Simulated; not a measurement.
# Settings compared: Cs2NaYF6

The input file (plane waves):

```yaml
crystal:
  lattice:
    - [0.0, 4.608128, 4.608128]
    - [4.608128, 0.0, 4.608128]
    - [4.608128, 4.608128, 0.0]
  atoms:
    - { symbol: F, position: [0.75, 0.25, 0.25] }
    - { symbol: F, position: [0.25, 0.75, 0.25] }
    - { symbol: F, position: [0.25, 0.75, 0.75] }
    - { symbol: F, position: [0.75, 0.25, 0.75] }
    - { symbol: F, position: [0.25, 0.25, 0.75] }
    - { symbol: F, position: [0.75, 0.75, 0.25] }
    - { symbol: "Y", position: [0.0, 0.0, 0.0] }
    - { symbol: Cs, position: [0.25, 0.25, 0.25] }
    - { symbol: Cs, position: [0.75, 0.75, 0.75] }
    - { symbol: Na, position: [0.5, 0.5, 0.5] }
  symmetry: { tolerance: 0.0003 }
kpoints:
  mp_grid: { grid: [4, 4, 4], shift: [0, 0, 0] }
magnetization:
  spin_polarized: false
scf:
  occupations: { method: fermi_dirac, width: 0.0255 }
hamiltonian:
  pseudopotentials: { kind: paw }
  xc: pbesol
basis:
  ecutwfc: 420
output:
  forces: true
  stress: true
  eigenvalues: true
```

The command:

```bash
dft run input.yaml --threads 1 --pin off --max-ram 2560MiB --backend cpu --events-out ev --progress --plain --runs-dir out
```

Origin of the cell: a database entry, scaled a little.

Output of this run (shortened):

```
Pseudopotentials: kind: paw
Pseudopotential: F, paw, valence charge 7, recommended cutoff 420 eV (normal), F.paw
Pseudopotential: Y, paw, valence charge 11, recommended cutoff 420 eV (normal), Y.paw
Pseudopotential: Cs, paw, valence charge 9, recommended cutoff 420 eV (normal), Cs.paw
Pseudopotential: Na, paw, valence charge 9, recommended cutoff 420 eV (normal), Na.paw
Functional definition: PBEsol
  exchange = pbesol_x
  correlation = pbesol_c
Crystal: 10 atoms, lattice volume = 195.706 Å³
Basis set: ecut = 420 eV, 3839 PW (Γ), exchange–correlation on 90×90×90 points (8 copies of the dense FFT grid, shifted against one another)
Bands: 50, of which v1, the nominal top of the filled ones, is band 40 counted from 1 (39 counted from 0)
Symmetry: 48 space group operations
Space group: Fm-3m (ITA 225), of the structure as read, at distance tolerance 1.7e-3 Å
k-points: 8 of 64
[… 12 lines left out …]
Initial density: superposition of atomic densities (neutral atoms: chi_scale 0, normalization atom), corrected by the library's trained network
Functional: x = pbesol(κ = 0.804, μ = 0.123457), c = pbesol(β = 0.046)
SCF iter   1: F=—  HF=-21261.247049 eV  Δρ=1.15e-2  dr2=1.74e-1
SCF iter   2: F=—  HF=-21261.204235 eV  Δρ=3.48e-3  dr2=1.14e-2  defer=21
SCF iter   3: F=—  HF=-21261.201549 eV  Δρ=6.33e-4  dr2=5.70e-4  defer=13
SCF iter   4: F=—  HF=-21261.201826 eV  Δρ=1.29e-4  dr2=2.45e-5  defer=13
SCF iter   5: F=—  HF=-21261.201897 eV  Δρ=2.70e-5  dr2=1.35e-6  defer=13
SCF iter   6: F=-21261.201901 eV  HF=-21261.201901 eV  Δρ=5.47e-6  dr2=4.76e-8
SCF 1 converged in 6 iterations: F = -21261.201901 eV  dr2 = 4.76e-8
SCF converged after 6 iterations
Free energy (F): -21261.201901 eV
Harris-Foulkes:  -21261.201901 eV  (|F-HF|=8.23e-8)
Internal energy: -21261.201901 eV  (E = F + TS)
E sigma→0 (E₀):  -21261.201901 eV
Fermi energy:    5.130821 eV
--- Per-component energies (eV) ---
  E_band       = -619.637275
  E_kinetic    = 1941.513339
  E_local      = -6362.899001  (includes V_loc(G=0)·N_el)
  E_nonlocal   = 670.512402
  E_hartree    = 2385.838306
  E_xc         = -1029.541813
  E_vxc        = -1111.264261  (∫ρ·V_xc dr)
  E_paw        = -14153.644278  (= ΣΔE_a)
  E_vpaw       = -529.196906  (= ΣTr[D̂ρ^β])
  E_aug_tail   = 0.012113  (compensation charges beyond the density's cutoff)
  E_ewald      = -4713.739412
  E_core_change = 0.746442  (= ΣΔE_core)
  E_smearing   = -0.000000  (= −TS)
  Σ components = -21261.201901   (vs F -21261.201901, Δ=0.00e0)
--- Forces (eV/Å), atoms counted from 1 ---
  atom   1  F     -1.413726    -0.000000    -0.000000
  atom   2  F      0.000000    -1.413726    -0.000000
  atom   3  F      1.413726     0.000000    -0.000000
[… 2 lines left out …]
  atom   6  F     -0.000000     0.000000     1.413726
  atom   7  Y     -0.000000     0.000000    -0.000000
  atom   8  Cs    -0.000000    -0.000000     0.000000
  atom   9  Cs     0.000000    -0.000000    -0.000000
  atom  10  Na     0.000000    -0.000000    -0.000000
  max |Σ_I F_I| component: 4.44e-16 eV/Å
--- Stress (GPa, compression-positive) ---
       -5.399720       0.000000       0.000000
       -0.000000      -5.399720       0.000000
       -0.000000       0.000000      -5.399720
  P = ⅓ Tr σ = -5.3997 GPa (-53.997 kbar)
```

The same input was run again with these changes:

1. `scf.eigensolver.kind` default → davidson
2. `magnetization` { spin_polarized: false } → { spin_polarized: true } (starts: ferro); typed moments: F1 2, F2 1, F3 2, F4 2, F5 3, F6 2, Y7 1, Cs8 3, Cs9 1, Na10 2
3. `basis.ecutwfc` 420 → "58.8 Ry"; `basis.ecutrho_ratio` default → 6
4. `basis.ecutwfc` 420 → "22.0 Ry"; `kpoints.mp_grid.shift` [0, 0, 0] → [0.5, 0.5, 0.5]; `total_charge` default → -1

| run | end | SCF iterations | P (GPa) | max force component (eV/Å) | moment (μB) | ΔE(σ→0) (meV/atom) |
| --- | --- | --- | --- | --- | --- | --- |
| base | converged | 6 | -5.40 | 1.414 | – | 0 |
| 1 | converged | 7 | -5.40 | 1.414 | – | 0.00 |
| 2 | converged | 11 | -5.40 | 1.414 | 0.00 | 0.00 |
| 3 | converged | 6 | -5.41 | 1.414 | – | -3.71 |
| 4 | converged | 12 | – | 0.821 | – | – |

Energies are compared only where functional, datasets, charge and starting cell are the same.

Not properties of the system: run 4 (too coarse or loose: `basis.ecutwfc` = "22.0 Ry").

Run 2: a starting moment was lost; typed moments were cut to what the open shells hold.
Run 4: charged cell with a uniform background, whose pressure depends on convention; no moments, though an odd count or open d shells may carry them; the cutoff lies below the datasets' advice; the k mesh keeps only part of the crystal's symmetry.

Time of the base run: 7.6 s on 1 thread of Arm Neoverse N1, with other jobs on the host, peak memory 0.45 GiB, from the program's own first density.
